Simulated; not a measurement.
**FeN: what the functional changes**

How much do pressure and electronic structure of FeN hang on the functional? The cell is held and solved under LDA, PBEsol, r²SCAN. Some runs scale the volume too.

Program: an electronic-structure code. Level of theory: DFT, scalar-relativistic, functionals as named in each step. These are calculated values, not measurements.

## Step 1: Starting point

It takes space group F-43m (No. 216, cubic). Conventional cell: a = 4.307 Å, b = 4.307 Å, c = 4.307 Å, α = 90.00°, β = 90.00°, γ = 90.00°. Around Fe (site symmetry -43m) lie 4 N at 1.86 Å. N (site symmetry -43m) is surrounded by 4 Fe at 1.86 Å.

As a file:

```
CELL_PARAMETERS angstrom
0.00000 2.15350 2.15350
2.15350 0.00000 2.15350
2.15350 2.15350 0.00000
ATOMIC_POSITIONS crystal
Fe 0.00000 0.00000 0.00000
N 0.75000 0.75000 0.75000
```

Atoms are numbered in the order of the input: Fe1, N2.

## Step 2: LDA, LAPW

The input, input.yaml:

```yaml
crystal:
  lattice:
    - [0.0, 2.1535, 2.1535]
    - [2.1535, 0.0, 2.1535]
    - [2.1535, 2.1535, 0.0]
  atoms:
    - { symbol: Fe, position: [0.0, 0.0, 0.0], spin: 3.0 }
    - { symbol: "N", position: [0.75, 0.75, 0.75] }
magnetization:
  spin_polarized: true
kpoints:
  mp_grid: { grid: [13, 13, 13] }
  band_path:
    path:
      - [0.0, 0.0, 0.0]
      - [-0.5, -0.5, 0.0]
      - [-0.375, -0.375, 0.25]
      - [-0.375, 0.0, 0.375]
      - [0.0, 0.0, 0.0]
      - [0.0, 0.0, 0.5]
      - [-0.5, -0.25, 0.25]
      - [-0.5, -0.5, 0.0]
    npoints: 5
scf:
  occupations: { method: fermi_dirac, width: 0.05 }
hamiltonian:
  xc: lda
  pseudopotentials: { kind: all_electron, lapw: { basis_error: 0.0005 } }
output:
  forces: true
  stress: true
  eigenvalues: true
```

Output (excerpt; [...] marks lines left out):

```text
LAPW: plane waves up to 11.360 Å⁻¹, error target 5.0e-4 eV per atom; small_component_spin mean_spin; N in spheres of 0.825 Å, 7 of its electrons in bands, Dirac shells []; Fe in spheres of 1.040 Å, 22 of its electrons in bands, Dirac shells []
[...]
Pseudopotentials: kind: all_electron
Pseudopotential: Fe, LAPW, valence charge 22, Koelling and Harmon's equation, gaussian nucleus
Pseudopotential: N, LAPW, valence charge 7, Koelling and Harmon's equation, gaussian nucleus
Functional definition: SPW92
[...]
Crystal: 2 atoms, lattice volume = 19.974 Å³
Basis set: ecut = 491.6546771463435 eV, 531 PW (Γ), exchange–correlation at level 2
Bands: 20, of which v1, the nominal top of the filled ones, is band 15 counted from 1 (14 counted from 0)
Symmetry: 24 space group operations
Space group: F-43m (ITA 216), of the structure as read, at distance tolerance 2.7e-5 Å
Magnetic group: BNS 216.74 (UNI 1576), of the structure as read, at distance tolerance 2.7e-5 Å
k-points: 84 of 2197 (time reversal used)
[...]
Starting moments: Σ|m| = 3 μB on 1 of 2 sites
[...]
SCF iter   1: F=—  HF=-36055.209931 eV  |F-HF|=—  |Δ(HF+E_count)|=         —  Δρ=1.11e-1 (↑1.11e-1 ↓9.30e-2)  dr2=2.19e0  dr2_m=1.48e0  M=0.945 μB ∫|m|=0.993 μB  β_m=0.30  ethr=7.54e-3  ⟨swp⟩=2.0  Hψ=20885  notcnv=0
[...]
the basis was enlarged: its passes take 576.5 KiB over the memory plan, 2 of 2 planned eigensolver slots
[...]
SCF iter  12: F=-36054.259618 eV  HF=-36054.259618 eV  |F-HF|=2.18e-11  |Δ(HF+E_count)|=  7.28e-11  Δρ=1.14e-7 (↑1.14e-7 ↓4.65e-8)  dr2=4.68e-12  dr2_m=3.70e-13  M=0.000 μB ∫|m|=0.000 μB  ethr=8.72e-12 (applied; sched 1.00e-12)  ⟨swp⟩=2.0  Hψ=9360  notcnv=0
[...]
WARN: the starting moments were not kept: the SCF closed with an absolute magnetisation of 1.6e-6 μB, where they sum to 3 μB in size (1 site). That is at most 0.1 of that sum. Measured as dr2_m measures the in/out step, that magnetisation stands 8.6e-13 eV from none, at or under the [...]
NSCF: frozen V_eff on 36 k-points
SCF converged after 12 iterations
Magnetization: 0.0000 μB (14.5000 up, 14.5000 down)
Absolute magnetization: 0.0000 μB (∫|ρ↑−ρ↓|)
Spin contamination: 0.0000 ħ² per cell (⟨S²⟩ above its minimum at these occupations)
Per-site moments (μB) at R_I (Å): [(1.3042550186526114e-6, 1.0401027716447622), (-2.373299952118657e-7, 0.8248829076145741)]
Free energy (F): -36054.259618 eV
[...]
E sigma→0 (E₀):  -36054.253556 eV
Entropy (-TS):   -0.012124 eV (-6.062 meV/atom)
Fermi energy:    13.506040 eV
[...]
--- Forces (eV/Å), atoms counted from 1 ---
  atom   1  Fe    -0.00000000     0.00000000     0.00000000
  atom   2  N      0.00000000    -0.00000000     0.00000000
[...]
--- Stress (GPa, compression-positive) ---
      -29.215948       0.000000       0.000000
        0.000000     -29.215948      -0.000000
        0.000000      -0.000000     -29.215948
  P = ⅓ Tr σ = -29.2159 GPa (-292.159 kbar)
--- Band table (eV; the first three rows and the last of 168) ---
  k-point 0 ↑: bands = ["-677.3134", "-677.3134", "-677.3134", "-360.8261", "-73.0126", "-39.4694", "-39.4694", "-39.4694", "-3.0275", "8.0584", "8.0584", "8.0584", "12.4647", "12.4647", "17.1361", "17.2139", "17.2139", "17.2139", "29.0491", "29.0491"]
[...]
```

Run time: 70 s. Hardware: 1 thread, shared host.

Read from it: pressure -29.22 GPa; no gap; the start moments died away.

## Step 3: LDA, PAW

Changes to input.yaml since step 2:

```diff
@@ -27,3 +27,3 @@
   xc: lda
-  pseudopotentials: { kind: all_electron, lapw: { basis_error: 0.0005 } }
+  pseudopotentials: { kind: paw }
 output:
@@ -32 +32,2 @@
   eigenvalues: true
+  efg: { contact_densities: true }
```

Output (excerpt; [...] marks lines left out):

```text
[...]
Pseudopotentials: kind: paw
Pseudopotential: Fe, paw, valence charge 16, recommended cutoff 420 eV (normal)
Pseudopotential: N, paw, valence charge 5, recommended cutoff 420 eV (normal)
Functional definition: SPW92
[...]
Crystal: 2 atoms, lattice volume = 19.974 Å³
Basis set: ecut = 420 eV, 387 PW (Γ)
Bands: 16, of which v1, the nominal top of the filled ones, is band 11 counted from 1 (10 counted from 0)
Symmetry: 24 space group operations
Space group: F-43m (ITA 216), of the structure as read, at distance tolerance 2.7e-5 Å
Magnetic group: BNS 216.74 (UNI 1576), of the structure as read, at distance tolerance 2.7e-5 Å
k-points: 84 of 2197 (time reversal used)
[...]
Starting moments: Σ|m| = 3 μB on 1 of 2 sites
[...]
SCF iter   1: F=—  HF=-4794.668693 eV  |F-HF|=—  |Δ(HF+E_count)|=         —  Δρ=2.34e-1 (↑2.34e-1 ↓1.84e-1)  dr2=1.17e0  dr2_m=7.63e0  M=0.503 μB ∫|m|=0.548 μB  β_m=0.30  ethr=3.10e-3  ⟨swp⟩=4.6  Hψ=11626  notcnv=0
[...]
WARN: the starting moments were not kept: the SCF closed with an absolute magnetisation of 1.3e-6 μB, where they sum to 3 μB in size (1 site). That is at most 0.1 of that sum. Measured as dr2_m measures the in/out step, that magnetisation stands 1.7e-12 eV from none, at or under the [...]
--- Forces (eV/Å), atoms counted from 1 ---
  atom   1  Fe    -0.00000000    -0.00000000     0.00000000
  atom   2  N     -0.00000000    -0.00000000     0.00000000
[...]
--- Stress (GPa, compression-positive) ---
      -29.239235      -0.000000       0.000000
       -0.000000     -29.239235      -0.000000
        0.000000      -0.000000     -29.239235
  P = ⅓ Tr σ = -29.2392 GPa (-292.392 kbar)
--- PAW observables at the nuclei: V_zz in 10²¹ V/m², potentials from the cell's mean, atoms counted from 1 ---
  atom   1  Fe V_zz =    +0.000000   η = 0.0000   by run symmetry: forbidden
            electrostatic potential = -3207.236958 V   contact ρ = 100002.562683 e/Å³   contact ρ_s (e/Å³): all electrons +0.000002, valence +0.000004
  atom   2  N  V_zz =    +0.000000   η = 0.0000   by run symmetry: forbidden
            electrostatic potential = -517.751495 V   contact ρ = 1392.655286 e/Å³   contact ρ_s (e/Å³): all electrons -0.000002, valence -0.000002
--- Band table (eV; the first three rows and the last of 168) ---
  k-point 0 ↑: bands = ["-73.1529", "-39.5989", "-39.5989", "-39.5989", "-3.1637", "7.9345", "7.9345", "7.9345", "12.3440", "12.3440", "17.0040", "17.0927", "17.0927", "17.0927", "28.9516", "28.9516"]
[...]
```

It took 10 s on 1 thread, shared host.

Result: pressure -29.24 GPa; no gap; the start moments died away.

## Step 4: PBEsol, LAPW

Changes to input.yaml since step 3:

```diff
@@ -26,4 +26,4 @@
 hamiltonian:
-  xc: lda
-  pseudopotentials: { kind: paw }
+  xc: pbesol
+  pseudopotentials: { kind: all_electron, lapw: { basis_error: 0.0005 } }
 output:
@@ -32,2 +32 @@
   eigenvalues: true
-  efg: { contact_densities: true }
```

Output (excerpt; [...] marks lines left out):

```text
LAPW: plane waves up to 11.360 Å⁻¹, error target 5.0e-4 eV per atom; small_component_spin mean_spin; N in spheres of 0.824 Å, 7 of its electrons in bands, Dirac shells []; Fe in spheres of 1.041 Å, 22 of its electrons in bands, Dirac shells []
[...]
Pseudopotentials: kind: all_electron
Pseudopotential: Fe, LAPW, valence charge 22, Koelling and Harmon's equation, gaussian nucleus
Pseudopotential: N, LAPW, valence charge 7, Koelling and Harmon's equation, gaussian nucleus
Functional definition: PBEsol
[...]
Crystal: 2 atoms, lattice volume = 19.974 Å³
Basis set: ecut = 491.68789742350424 eV, 531 PW (Γ), exchange–correlation at level 2
Bands: 20, of which v1, the nominal top of the filled ones, is band 15 counted from 1 (14 counted from 0)
Symmetry: 24 space group operations
Space group: F-43m (ITA 216), of the structure as read, at distance tolerance 2.7e-5 Å
Magnetic group: BNS 216.74 (UNI 1576), of the structure as read, at distance tolerance 2.7e-5 Å
k-points: 84 of 2197 (time reversal used)
[...]
WARN: the starting moments were not kept: the SCF closed with an absolute magnetisation of 1.4e-6 μB, where they sum to 3 μB in size (1 site). That is at most 0.1 of that sum. Measured as dr2_m measures the in/out step, that magnetisation stands 6.4e-13 eV from none, at or under the [...]
NSCF: frozen V_eff on 36 k-points
SCF converged after 12 iterations
Magnetization: 0.0000 μB (14.5000 up, 14.5000 down)
Absolute magnetization: 0.0000 μB (∫|ρ↑−ρ↓|)
Spin contamination: 0.0000 ħ² per cell (⟨S²⟩ above its minimum at these occupations)
Per-site moments (μB) at R_I (Å): [(1.1385752767267832e-6, 1.0410610403919986), (-1.5488076376968252e-7, 0.8239246388673377)]
Free energy (F): -36087.549196 eV
[...]
E sigma→0 (E₀):  -36087.543190 eV
Entropy (-TS):   -0.012012 eV (-6.006 meV/atom)
Fermi energy:    13.749373 eV
[...]
--- Forces (eV/Å), atoms counted from 1 ---
  atom   1  Fe    -0.00000000     0.00000000    -0.00000000
  atom   2  N      0.00000000    -0.00000000    -0.00000000
[...]
--- Stress (GPa, compression-positive) ---
      -22.867896      -0.000000       0.000000
       -0.000000     -22.867896      -0.000000
        0.000000      -0.000000     -22.867896
  P = ⅓ Tr σ = -22.8679 GPa (-228.679 kbar)
--- Band table (eV; the first three rows and the last of 168) ---
[... band rows left out ...]
[...]
```

Run time: 80 s. Hardware: 1 thread, shared host.

In short: pressure -22.87 GPa; no gap; the start moments died away.

## Step 5: PBEsol, PAW

Changes to input.yaml since step 4:

```diff
@@ -27,3 +27,3 @@
   xc: pbesol
-  pseudopotentials: { kind: all_electron, lapw: { basis_error: 0.0005 } }
+  pseudopotentials: { kind: paw }
 output:
@@ -32 +32,2 @@
   eigenvalues: true
+  efg: { contact_densities: true }
```

Output (excerpt; [...] marks lines left out):

```text
[...]
Pseudopotentials: kind: paw
Pseudopotential: Fe, paw, valence charge 16, recommended cutoff 420 eV (normal)
Pseudopotential: N, paw, valence charge 5, recommended cutoff 420 eV (normal)
Functional definition: PBEsol
[...]
Crystal: 2 atoms, lattice volume = 19.974 Å³
Basis set: ecut = 420 eV, 387 PW (Γ), exchange–correlation on 48×48×48 points (8 copies of the dense FFT grid, shifted against one another)
Bands: 16, of which v1, the nominal top of the filled ones, is band 11 counted from 1 (10 counted from 0)
Symmetry: 24 space group operations
Space group: F-43m (ITA 216), of the structure as read, at distance tolerance 2.7e-5 Å
Magnetic group: BNS 216.74 (UNI 1576), of the structure as read, at distance tolerance 2.7e-5 Å
k-points: 84 of 2197 (time reversal used)
[...]
Starting moments: Σ|m| = 3 μB on 1 of 2 sites
[...]
WARN: the starting moments were not kept: the SCF closed with an absolute magnetisation of 1.4e-6 μB, where they sum to 3 μB in size (1 site). That is at most 0.1 of that sum. Measured as dr2_m measures the in/out step, that magnetisation stands 1.5e-12 eV from none, at or under the [...]
--- Forces (eV/Å), atoms counted from 1 ---
  atom   1  Fe     0.00000000    -0.00000000    -0.00000000
  atom   2  N     -0.00000000    -0.00000000     0.00000000
[...]
--- Stress (GPa, compression-positive) ---
      -22.741389      -0.000000       0.000000
       -0.000000     -22.741389      -0.000000
        0.000000      -0.000000     -22.741389
  P = ⅓ Tr σ = -22.7414 GPa (-227.414 kbar)
--- PAW observables at the nuclei: V_zz in 10²¹ V/m², potentials from the cell's mean, atoms counted from 1 ---
  atom   1  Fe V_zz =    +0.000000   η = 0.0000   by run symmetry: forbidden
            electrostatic potential = -3207.268778 V   contact ρ = 100349.949639 e/Å³   contact ρ_s (e/Å³): all electrons +0.000002, valence +0.000004
  atom   2  N  V_zz =    -0.000000   η = 0.0000   by run symmetry: forbidden
            electrostatic potential = -517.588318 V   contact ρ = 1406.177145 e/Å³   contact ρ_s (e/Å³): all electrons -0.000002, valence -0.000002
--- Band table (eV; the first three rows and the last of 168) ---
  k-point 0 ↑: bands = ["-73.3799", "-39.5671", "-39.5671", "-39.5671", "-3.0971", "8.1763", "8.1763", "8.1763", "12.5680", "12.5680", "17.1242", "17.3663", "17.3663", "17.3663", "29.1929", "29.1929"]
[...]
```

Run time: 12 s. Hardware: 1 thread, shared host.

In short: pressure -22.74 GPa; no gap; the start moments died away.

## Step 6: PBEsol, LAPW, volume × 1.04

The input, input.yaml:

```yaml
crystal:
  lattice:
    - [0.0, 2.1818387761, 2.1818387761]
    - [2.1818387761, 0.0, 2.1818387761]
    - [2.1818387761, 2.1818387761, 0.0]
  atoms:
    - { symbol: Fe, position: [0.0, 0.0, 0.0], spin: 3.0 }
    - { symbol: "N", position: [0.75, 0.75, 0.75] }
magnetization:
  spin_polarized: true
kpoints:
  mp_grid: { grid: [13, 13, 13] }
scf:
  occupations: { method: fermi_dirac, width: 0.05 }
hamiltonian:
  xc: pbesol
  pseudopotentials: { kind: all_electron, lapw: { basis_error: 0.0005 } }
output:
  forces: true
  stress: true
  eigenvalues: true
```

Output (excerpt; [...] marks lines left out):

```text
LAPW: plane waves up to 11.209 Å⁻¹, error target 5.0e-4 eV per atom; small_component_spin mean_spin; N in spheres of 0.836 Å, 7 of its electrons in bands, Dirac shells []; Fe in spheres of 1.054 Å, 16 of its electrons in bands, Dirac shells []
[...]
Pseudopotentials: kind: all_electron
Pseudopotential: Fe, LAPW, valence charge 16, Koelling and Harmon's equation, gaussian nucleus
Pseudopotential: N, LAPW, valence charge 7, Koelling and Harmon's equation, gaussian nucleus
Functional definition: PBEsol
[...]
Crystal: 2 atoms, lattice volume = 20.773 Å³
Basis set: ecut = 478.7121239822922 eV, 531 PW (Γ), exchange–correlation at level 2
Bands: 17, of which v1, the nominal top of the filled ones, is band 12 counted from 1 (11 counted from 0)
Symmetry: 24 space group operations
Space group: F-43m (ITA 216), of the structure as read, at distance tolerance 2.7e-5 Å
Magnetic group: BNS 216.74 (UNI 1576), of the structure as read, at distance tolerance 2.7e-5 Å
k-points: 84 of 2197 (time reversal used)
[...]
WARN: the starting moments were not kept: the SCF closed with an absolute magnetisation of 8.6e-7 μB, where they sum to 3 μB in size (1 site). That is at most 0.1 of that sum. Measured as dr2_m measures the in/out step, that magnetisation stands 7.1e-14 eV from none, at or under the [...]
SCF converged after 13 iterations
Magnetization: 0.0000 μB (11.5000 up, 11.5000 down)
Absolute magnetization: 0.0000 μB (∫|ρ↑−ρ↓|)
Spin contamination: 0.0000 ħ² per cell (⟨S²⟩ above its minimum at these occupations)
Per-site moments (μB) at R_I (Å): [(2.815359216867819e-7, 1.053803846568178), (-1.3874864279728172e-7, 0.8357239323402115)]
Free energy (F): -36087.417325 eV
[...]
E sigma→0 (E₀):  -36087.411081 eV
Entropy (-TS):   -0.012488 eV (-6.244 meV/atom)
Fermi energy:    13.005045 eV
[...]
--- Forces (eV/Å), atoms counted from 1 ---
  atom   1  Fe    -0.00000000     0.00000000     0.00000000
  atom   2  N      0.00000000    -0.00000000     0.00000000
[...]
--- Stress (GPa, compression-positive) ---
      -29.741666       0.000000       0.000000
        0.000000     -29.741666      -0.000000
        0.000000      -0.000000     -29.741666
  P = ⅓ Tr σ = -29.7417 GPa (-297.417 kbar)
--- Band table (eV; the first three rows and the last of 168) ---
  k-point 0 ↑: bands = ["-363.1664", "-73.9437", "-40.1381", "-40.1381", "-40.1381", "-3.4054", "7.8014", "7.8014", "7.8014", "12.0095", "12.0095", "16.3459", "16.5711", "16.5711", "16.5711", "28.2292", "28.2292"]
[...]
```

Wall time 60 s (1 thread, shared host).

Read from it: pressure -29.74 GPa; no gap; the start moments died away.

## Step 7: PBEsol, PAW, volume × 1.04

Changes to input.yaml since step 6:

```diff
@@ -16,3 +16,3 @@
   xc: pbesol
-  pseudopotentials: { kind: all_electron, lapw: { basis_error: 0.0005 } }
+  pseudopotentials: { kind: paw }
 output:
@@ -21 +21,2 @@
   eigenvalues: true
+  efg: { contact_densities: true }
```

Output (excerpt; [...] marks lines left out):

```text
[...]
Pseudopotentials: kind: paw
Pseudopotential: Fe, paw, valence charge 16, recommended cutoff 420 eV (normal)
Pseudopotential: N, paw, valence charge 5, recommended cutoff 420 eV (normal)
Functional definition: PBEsol
[...]
Crystal: 2 atoms, lattice volume = 20.773 Å³
Basis set: ecut = 420 eV, 411 PW (Γ), exchange–correlation on 48×48×48 points (8 copies of the dense FFT grid, shifted against one another)
Bands: 16, of which v1, the nominal top of the filled ones, is band 11 counted from 1 (10 counted from 0)
Symmetry: 24 space group operations
Space group: F-43m (ITA 216), of the structure as read, at distance tolerance 2.7e-5 Å
Magnetic group: BNS 216.74 (UNI 1576), of the structure as read, at distance tolerance 2.7e-5 Å
k-points: 84 of 2197 (time reversal used)
[...]
Starting moments: Σ|m| = 3 μB on 1 of 2 sites
[...]
WARN: the starting moments were not kept: the SCF closed with an absolute magnetisation of 7.8e-7 μB, where they sum to 3 μB in size (1 site). That is at most 0.1 of that sum. Measured as dr2_m measures the in/out step, that magnetisation stands 3.7e-13 eV from none, at or under the [...]
--- Forces (eV/Å), atoms counted from 1 ---
  atom   1  Fe    -0.00000000    -0.00000000    -0.00000000
  atom   2  N     -0.00000000    -0.00000000    -0.00000000
[...]
--- Stress (GPa, compression-positive) ---
      -29.645224       0.000000       0.000000
        0.000000     -29.645224      -0.000000
        0.000000      -0.000000     -29.645224
  P = ⅓ Tr σ = -29.6452 GPa (-296.452 kbar)
--- PAW observables at the nuclei: V_zz in 10²¹ V/m², potentials from the cell's mean, atoms counted from 1 ---
  atom   1  Fe V_zz =    -0.000000   η = 0.0000   by run symmetry: forbidden
            electrostatic potential = -3206.517197 V   contact ρ = 100348.603613 e/Å³   contact ρ_s (e/Å³): all electrons -0.000001, valence -0.000002
  atom   2  N  V_zz =    +0.000000   η = 0.0000   by run symmetry: forbidden
            electrostatic potential = -516.847819 V   contact ρ = 1406.311682 e/Å³   contact ρ_s (e/Å³): all electrons -0.000002, valence -0.000002
--- Band table (eV; the first three rows and the last of 168) ---
  k-point 0 ↑: bands = ["-74.0710", "-40.2572", "-40.2572", "-40.2572", "-3.5347", "7.6832", "7.6832", "7.6832", "11.8929", "11.8929", "16.2182", "16.4557", "16.4557", "16.4557", "28.1350", "28.1350"]
[...]
```

It took 8.9 s on 1 thread, shared host.

Read from it: pressure -29.65 GPa; no gap; the start moments died away.

(Continued in part 2 of 2.)
